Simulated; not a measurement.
# EuMg2Sb2 (P-3m1): a series of runs

Aim: see how the results for EuMg2Sb2 move with the level of theory and the settings. Levels: PBE, PBEsol, LDA. Tasks: band structure.

Program: an electronic-structure code. These are calculated values, not measurements. Logs are shortened: lines on timing, memory, paths and dates and some standing lists are left out, and cuts for length are marked.

**1. The structure**

It takes space group P-3m1 (No. 164, trigonal). Conventional cell: a = 4.695 Å, b = 4.695 Å, c = 7.724 Å, α = 90.00°, β = 90.00°, γ = 120.00°. Eu (site symmetry -3m) has 6 Sb at 3.34 Å as nearest neighbours. Sb (site symmetry 3m) has 4 Mg at 2.86 to 2.92 Å as nearest neighbours. Around Mg (site symmetry 3m) lie 4 Sb at 2.86 to 2.92 Å.

**2. Band structure, PBE, collinear spin, ferromagnetic start**

Input file input.yaml:

```yaml
crystal:
  lattice:
    - [4.695, 0.0, 0.0]
    - [-2.3475, 4.0659892708, 0.0]
    - [0.0, 0.0, 7.724]
  atoms:
    - { symbol: Eu, position: [0.0, 0.0, 0.0], spin: 7.0 }
    - { symbol: Sb, position: [0.3333333333, 0.6666666667, 0.2529] }
    - { symbol: Sb, position: [0.6666666667, 0.3333333333, 0.7471] }
    - { symbol: Mg, position: [0.6666666667, 0.3333333333, 0.3692] }
    - { symbol: Mg, position: [0.3333333333, 0.6666666667, 0.6308] }
hamiltonian:
  xc: pbe
  pseudopotentials: { kind: paw }
magnetization:
  spin_polarized: true
kpoints:
  mp_grid: { grid: [7, 7, 4] }
  band_path:
    path:
      - [[0.0, 0.0, 0.0], [0.5, 0.0, 0.0], [0.3333333333, 0.3333333333, 0.0], [0.0, 0.0, 0.0], [0.0, 0.0, 0.5], [0.5, 0.0, 0.5], [0.3333333333, 0.3333333333, 0.5], [0.0, 0.0, 0.5]]
      - [[0.5, 0.0, 0.5], [0.5, 0.0, 0.0]]
      - [[0.3333333333, 0.3333333333, 0.0], [0.3333333333, 0.3333333333, 0.5]]
    npoints: 14
scf:
  occupations: { method: fermi_dirac, width: 0.05 }
  n_extra_bands: 12
output:
  forces: true
  stress: true
  eigenvalues: true
  fatbands: false
  write_density: true
  write_potential: true
  elf: true
  volumetric_format: npy
```

Potentials or basis: built-in PAW.

Started as:

```
$ dft run input.yaml --threads 2 --pin off --max-ram 5632MiB --backend cpu --events-out ev --progress --plain --runs-dir out
```

Log:

```text
Warning: RAYON_NUM_THREADS=2 ignored (pool sized by the plan → 2); use --threads N
scf.n_extra_bands = 12 over 34 filled bands (N_el = 67.0): the run solves 46 bands
Engine: dft, x86_64-unknown-linux-gnu
Pseudopotentials: kind: paw
Pseudopotential: Eu, paw, valence charge 17, recommended cutoff 420 eV (normal), Eu.paw
Pseudopotential: Sb, paw, valence charge 15, recommended cutoff 420 eV (normal), Sb.paw
Pseudopotential: Mg, paw, valence charge 10, recommended cutoff 420 eV (normal), Mg.paw
Functional definition: PBE
  parameter kappa = 0.804
  parameter beta = 0.06672455060314922
  exchange = pbe_x(kappa = kappa, mu = beta*pi^2/3)
  correlation = pbe_c(beta = beta)
Crystal: 5 atoms, lattice volume = 147.450 Å³
Basis set: ecut = 420 eV, 2875 PW (Γ), exchange–correlation on 64×64×108 points (8 copies of the dense FFT grid, shifted against one another)
Bands: 46, of which v1, the nominal top of the filled ones, is band 34 counted from 1 (33 counted from 0)
Symmetry: 12 space group operations
Space group: P-3m1 (ITA 164), of the structure as read, at distance tolerance 5.3e-5 Å
Magnetic group: BNS 164.85 (UNI 1315), of the structure as read, at distance tolerance 5.3e-5 Å
k-points: 28 of 196
Non-local potential: Eu, projectors of the file, l = 0: 3, l = 1: 2, l = 2: 2, l = 3: 3
Non-local potential: Sb, projectors of the file, l = 0: 2, l = 1: 2, l = 2: 2, l = 3: 2
Non-local potential: Mg, projectors of the file, l = 0: 3, l = 1: 2, l = 2: 1
PAW form: soft (Blöchl's): semilocal exchange-correlation on the pseudo side does not see the compensation charge
PAW one-centre angular grid: Eu, 590 points (default); XC on 64 Gauss nodes
PAW one-centre angular grid: Sb, 590 points (default); XC on 64 Gauss nodes
PAW one-centre angular grid: Mg, 110 points (default); XC on 64 Gauss nodes
Initial density: superposition of atomic densities (chi_scale 0.1, normalization cell)
Starting moments: Σ|m| = 7 μB on 1 of 5 sites
Initial wavefunctions: pseudopotential atomic-orbital guess
Functional: x = pbe(κ = 0.804, μ = 0.2195149727645171), c = pbe(β = 0.06672455060314922)
SCF iter   1: F=—  HF=-25585.969357 eV  |F-HF|=—  |Δ(HF+E_count)|=         —  Δρ=2.93e-2 (↑2.93e-2 ↓1.55e-2)  dr2=2.34e0  dr2_m=4.64e-1  M=6.925 μB ∫|m|=7.098 μB  β_m=0.30  ethr=3.10e-3  ⟨swp⟩=6.9  Hψ=10890  notcnv=0
Mixer restart at iter 1: flushing history
preconditioner: auto → Kerker (q_TF=auto, 2.392 Å⁻¹)  [metal: Δε(μ)=0.006 eV  Ē_g=6.454 eV  σ=0.050 eV  W_gap=0.03  n_scr=34 (ndim 8)  ℏωp=14.7 eV  f_vac=0.007  D(μ)=5.34/eV (n_scr^D=36)]
spin=Collinear: Kerker preconditioning applied to the charge; magnetization (m = ρ↑ − ρ↓) channel mixes plain (no charge-response kernel on spin).
SCF iter   2: F=—  HF=-25586.227111 eV  |F-HF|=—  |Δ(HF+E_count)|=   2.58e-1  Δρ=1.93e-2 (↑1.93e-2 ↓1.18e-2)  dr2=1.47e0  dr2_m=1.98e-1  M=6.926 μB ∫|m|=7.097 μB  β_m=0.55  ethr=3.10e-3  ⟨swp⟩=2.5  Hψ=3991  notcnv=0  defer=165
SCF iter   3: F=—  HF=-25586.595572 eV  |F-HF|=—  |Δ(HF+E_count)|=   3.68e-1  Δρ=1.19e-2 (↑1.19e-2 ↓4.36e-3)  dr2=5.70e-1  dr2_m=4.64e-2  M=6.985 μB ∫|m|=7.177 μB  β_m=0.60  ethr=2.19e-3  ⟨swp⟩=2.8  Hψ=3476  notcnv=0  defer=171
SCF iter   4: F=—  HF=-25586.810036 eV  |F-HF|=—  |Δ(HF+E_count)|=   2.14e-1  Δρ=2.89e-3 (↑2.75e-3 ↓2.89e-3)  dr2=9.25e-2  dr2_m=3.29e-3  M=6.999 μB ∫|m|=7.214 μB  β_m=0.80  ethr=8.51e-4  ⟨swp⟩=3.8  Hψ=5255  notcnv=0  defer=170
SCF iter   5: F=—  HF=-25586.815275 eV  |F-HF|=—  |Δ(HF+E_count)|=   5.24e-3  Δρ=1.26e-3 (↑1.26e-3 ↓7.78e-4)  dr2=1.27e-2  dr2_m=5.79e-4  M=6.999 μB ∫|m|=7.186 μB  β_m=0.89  ethr=1.38e-4  ⟨swp⟩=3.5  Hψ=4960  notcnv=0  defer=267
SCF iter   6: F=—  HF=-25586.813349 eV  |F-HF|=—  |Δ(HF+E_count)|=   1.93e-3  Δρ=9.40e-4 (↑9.40e-4 ↓3.35e-4)  dr2=2.15e-3  dr2_m=2.23e-4  M=6.999 μB ∫|m|=7.173 μB  β_m=0.95  ethr=1.89e-5  ⟨swp⟩=2.5  Hψ=4488  notcnv=0  defer=279
SCF iter   7: F=—  HF=-25586.814944 eV  |F-HF|=—  |Δ(HF+E_count)|=   1.60e-3  Δρ=3.54e-4 (↑3.54e-4 ↓1.50e-4)  dr2=4.74e-4  dr2_m=3.18e-5  M=6.999 μB ∫|m|=7.172 μB  β_m=0.97  ethr=3.22e-6  ⟨swp⟩=2.0  Hψ=4288  notcnv=0  defer=279
SCF iter   8: F=—  HF=-25586.815215 eV  |F-HF|=—  |Δ(HF+E_count)|=   2.71e-4  Δρ=7.62e-5 (↑7.62e-5 ↓6.99e-5)  dr2=7.96e-5  dr2_m=2.72e-7  M=6.999 μB ∫|m|=7.173 μB  β_m=0.99  ethr=7.07e-7  ⟨swp⟩=2.0  Hψ=4088  notcnv=0  defer=279
SCF iter   9: F=—  HF=-25586.815022 eV  |F-HF|=—  |Δ(HF+E_count)|=   1.94e-4  Δρ=4.10e-5 (↑4.10e-5 ↓2.91e-5)  dr2=1.58e-5  dr2_m=2.95e-7  M=6.999 μB ∫|m|=7.173 μB  β_m=0.99  ethr=1.19e-7  ⟨swp⟩=2.1  Hψ=3341  notcnv=0  defer=279
SCF iter  10: F=—  HF=-25586.815025 eV  |F-HF|=—  |Δ(HF+E_count)|=   3.58e-6  Δρ=4.21e-5 (↑4.21e-5 ↓9.68e-6)  dr2=4.17e-6  dr2_m=5.90e-7  M=6.999 μB ∫|m|=7.173 μB  β_m=1.00  ethr=2.35e-8  ⟨swp⟩=2.0  Hψ=4013  notcnv=0  defer=280
SCF iter  11: F=—  HF=-25586.815030 eV  |F-HF|=—  |Δ(HF+E_count)|=   4.99e-6  Δρ=1.55e-5 (↑1.55e-5 ↓3.69e-6)  dr2=6.17e-7  dr2_m=6.82e-8  M=6.999 μB ∫|m|=7.173 μB  β_m=1.00  ethr=6.22e-9  ⟨swp⟩=2.0  Hψ=4010  notcnv=0  defer=280
SCF iter  12: F=—  HF=-25586.815030 eV  |F-HF|=—  |Δ(HF+E_count)|=   2.98e-7  Δρ=1.89e-6 (↑1.89e-6 ↓1.65e-6)  dr2=1.90e-8  dr2_m=4.73e-10  M=6.999 μB ∫|m|=7.173 μB  β_m=0.94  ethr=9.21e-10  ⟨swp⟩=2.0  Hψ=4011  notcnv=0  defer=280
SCF iter  13: F=—  HF=-25586.815030 eV  |F-HF|=—  |Δ(HF+E_count)|=   1.25e-8  Δρ=3.04e-6 (↑3.04e-6 ↓6.02e-7)  dr2=1.65e-8  dr2_m=3.04e-9  M=6.999 μB ∫|m|=7.173 μB  β_m=0.97  ethr=2.84e-11  ⟨swp⟩=2.0  Hψ=4456  notcnv=0  defer=280
SCF iter  14: F=-25586.815030 eV  HF=-25586.815030 eV  |F-HF|=9.05e-9  |Δ(HF+E_count)|=   2.89e-8  Δρ=2.46e-6 (↑2.46e-6 ↓3.42e-7)  dr2=1.00e-8  dr2_m=2.04e-9  M=6.999 μB ∫|m|=7.173 μB  ethr=2.46e-11  ⟨swp⟩=15.2  Hψ=19507  notcnv=0
SCF 1 converged in 14 iterations: F = -25586.815030 eV  dr2 = 1.00e-8
NSCF: frozen V_eff on 129 k-points
SCF converged after 14 iterations
Magnetization: 6.9990 μB (36.9995 up, 30.0005 down)
Absolute magnetization: 7.1753 μB (∫|ρ↑−ρ↓|, with the PAW one-centre terms)
Spin contamination: 0.0161 ħ² per cell (⟨S²⟩ above its minimum at these occupations)
Per-site moments (μB) at R_I (Å): [(6.862546656534903, 1.37823435519084), (-0.024279955947781064, 1.1779471835352715), (-0.02427995594778131, 1.1779471835352715), (-0.0026886454369930007, 1.1779471835352715), (-0.0026886454369928555, 1.1779471835352715)]
Free energy (F): -25586.815030 eV
Harris-Foulkes:  -25586.815030 eV  (|F-HF|=9.05e-9)
Internal energy: -25586.801176 eV  (E = F + TS)
E sigma→0 (E₀):  -25586.808103 eV
Entropy (-TS):   -0.013854 eV (-2.771 meV/atom)
Fermi energy:    8.526486 eV
--- Per-component energies (eV) ---
  E_band       = -1096.418045
  E_kinetic    = 918.321281
  E_local      = -8826.051469  (includes V_loc(G=0)·N_el)
  E_nonlocal   = 1393.095515
  E_hartree    = 3582.529232
  E_xc         = -512.536249
  E_vxc        = -471.005121  (∫ρ·V_xc dr)
  E_paw        = -16128.439058  (= ΣΔE_a)
  E_vpaw       = -1275.832507  (= ΣTr[D̂ρ^β])
  E_aug_tail   = -0.000010  (compensation charges beyond the density's cutoff)
  E_ewald      = -6013.720419
  E_smearing   = -0.013854  (= −TS)
  E_closure    = -0.000000  (closes the sum)
  Σ components = -25586.815030   (vs F -25586.815030, Δ=0.00e0)
--- Forces (eV/Å), atoms counted from 1 ---
  atom   1  Eu     0.00000000    -0.00000000     0.00000000
  atom   2  Sb    -0.00000000    -0.00000000    -0.13197000
  atom   3  Sb    -0.00000000     0.00000000     0.13197000
  atom   4  Mg     0.00000000     0.00000000     0.00568074
  atom   5  Mg     0.00000000    -0.00000000    -0.00568074
  max |Σ_I F_I| component: 9.25e-18 eV/Å
--- Stress (GPa, compression-positive) ---
        0.575959       0.000000      -0.000000
        0.000000       0.575959       0.000000
       -0.000000       0.000000      -0.017819
  P = ⅓ Tr σ = 0.3780 GPa (3.780 kbar)
--- Band table (eV; the first three rows and the last of 56) ---
  k-point 0 ↑: bands = ["-68.1347", "-68.1341", "-34.8900", "-34.8900", "-34.8894", "-34.8866", "-34.8866", "-34.8856", "-33.0123", "-20.0501", "-20.0501", "-20.0500", "-20.0500", "-20.0398", "-20.0397", "-20.0296", "-20.0296", "-20.0289", "-20.0289", "-11.8469", "-11.7881", "-11.7881", "-1.7779", "-0.7850", "3.7805", "6.5608", "6.5608", "7.4635", "7.4635", "7.5083", "8.1623", "8.2151", "8.2151", "8.2650", "8.4893", "8.5384", "8.5384", "9.3727", "9.4588", "9.7430", "10.0082", "10.0082", "10.6628", "10.6628", "11.7285", "11.7285"]
[... 3 lines left out ...]
```

Wall time 23 s (2 threads of Intel Xeon 6975P-C (Granite Rapids), shared host); peak memory 1 GiB.

Results:

```yaml
Free_energy: -25586.8150 eV
Pressure: 0.4 GPa
Largest_force: 0.132 eV/Å
Band_gap_on_the_k_mesh: none (metal or under the smearing width)
Net_moment: 7.00 μB per cell
Absolute_moment: 7.18 μB per cell
Site_moments: Eu +6.86; Sb -0.02; Mg -0.00 μB
```

Forces on the atoms (eV/Å):
```
Eu   0.000  0.000  0.000
Sb   0.000  0.000 -0.132
Sb   0.000  0.000  0.132
Mg   0.000  0.000  0.006
Mg   0.000  0.000 -0.006
```

Levels at the corners of the path, in eV from the Fermi level:
Spin up:
```csv
point,band 35,band 36,band 37,band 38,band 39,band 40
Γ,-0.04,0.01,0.01,0.85,0.93,1.22
M,-0.30,-0.26,-0.23,-0.13,1.70,2.10
K,-0.30,-0.30,-0.27,1.23,2.27,2.27
Γ,-0.04,0.01,0.01,0.85,0.93,1.22
A,-0.26,-0.14,-0.14,0.68,1.33,1.33
L,-0.29,-0.24,-0.17,0.13,1.00,1.39
H,-0.28,-0.28,-0.27,1.14,1.14,2.29
A,-0.26,-0.14,-0.14,0.68,1.33,1.33
L,-0.29,-0.24,-0.17,0.13,1.00,1.39
M,-0.30,-0.26,-0.23,-0.13,1.70,2.10
K,-0.30,-0.30,-0.27,1.23,2.27,2.27
H,-0.28,-0.28,-0.27,1.14,1.14,2.29
```
Spin down:
| point | band 28 | band 29 | band 30 | band 31 | band 32 | band 33 |
| --- | --- | --- | --- | --- | --- | --- |
| Γ | -0.85 | -0.85 | -0.76 | 0.79 | 1.05 | 1.70 |
| M | -2.46 | -2.27 | -1.89 | 0.17 | 2.00 | 2.17 |
| K | -2.42 | -2.42 | -2.31 | 1.40 | 2.67 | 2.67 |
| Γ | -0.85 | -0.85 | -0.76 | 0.79 | 1.05 | 1.70 |
| A | -1.57 | -1.35 | -1.35 | 0.89 | 1.60 | 1.84 |
| L | -2.48 | -1.58 | -1.55 | 0.55 | 0.91 | 1.65 |
| H | -3.14 | -2.01 | -2.01 | 1.40 | 1.40 | 2.72 |
| A | -1.57 | -1.35 | -1.35 | 0.89 | 1.60 | 1.84 |
| L | -2.48 | -1.58 | -1.55 | 0.55 | 0.91 | 1.65 |
| M | -2.46 | -2.27 | -1.89 | 0.17 | 2.00 | 2.17 |
| K | -2.42 | -2.42 | -2.31 | 1.40 | 2.67 | 2.67 |
| H | -3.14 | -2.01 | -2.01 | 1.40 | 1.40 | 2.72 |

Caveat: spin-orbit coupling is left out, which moves the levels of the heavy elements; a cell with one magnetic atom can't hold antiferromagnetic order, which such compounds often take; without U or exact exchange the f levels are misplaced, which can close gaps and shift moments and volumes. The state reached can hang on the start; a lower one may exist.

(Part 1 of 2 ends here.)
